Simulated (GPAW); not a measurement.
# AsP in GPAW: convergence with density grid spacing (A)

Input of the first run (density grid spacing (A) 0.24); the others differ in this setting and in those tied to it:

File run.py:

```python
from ase import Atoms
from ase.dft.bandgap import bandgap
from ase.io import write
from ase.units import GPa
from gpaw import GPAW, PW

atoms = Atoms(['As', 'P'],
              cell=[[1.8426322155, 1.0638442056, 3.3262746275],
                    [-1.8426322155, 1.0638442056, 3.3262746275],
                    [0.0, -2.1276884113, 3.3262746275]],
              scaled_positions=[[0.772523, 0.772523, 0.772523],
                                [0.227477, 0.227477, 0.227477]],
              pbc=True)

calc = GPAW(mode=PW(600),
            h=0.24,
            xc='RPBE',
            kpts={'size': (7, 7, 7), 'gamma': True},
            occupations={'name': 'fermi-dirac', 'width': 0.05},
            nbands=13,
            convergence={'density': 1e-05, 'energy': 1e-05},
            maxiter=100,
            txt='gpaw.txt')
atoms.calc = calc
energy = atoms.get_potential_energy()
forces = atoms.get_forces()
stress = atoms.get_stress()
calc.write('gs.gpw')
write('result.traj', atoms)
print(f'Energy: {energy:.6f} eV')
print('Forces (eV/A):')
print(forces.round(4))
print('Stress (GPa):', (stress / GPa).round(3))
print('Fermi level:', round(calc.get_fermi_level(), 4), 'eV')
print(f'Gap: {bandgap(calc)[0]:.4f} eV, direct: {bandgap(calc, direct=True)[0]:.4f} eV')
```

Potentials or basis: the program's PAW data sets (release 1.2.1) made for this functional, pw.

The run is started by

```console
$ OMP_NUM_THREADS=1 python run.py
```

The cell comes from a database or a generator and needn't be the stable form of this composition.

Hardware: 1 thread of Arm Neoverse V1, with other jobs on the host.

```
density grid spacing (A)  energy less the tightest run, at zero smearing (meV/atom)  SCF cycles  CPU time (s)  peak memory (GiB)
                    0.24                                                       0.14          10            13               0.15
                     0.2                                                      -0.04           9            11               0.15
                    0.17                                                      -0.03           9            18               0.15
                    0.15                                                      -0.02           9            24               0.16
                    0.13                                                      -0.01           9            24               0.18
                    0.11                                                       0.00           9            43                0.2
                    0.09                                                       0.00           9            94               0.27
```

Against the tightest run, the energy stays within 1 meV/atom from 0.24 on. The tightest run that finished is the yardstick and may itself not be fully converged.

Caveat, for the tightest run too: an odd mesh through Γ misses points on the zone boundary, where band edges often lie.
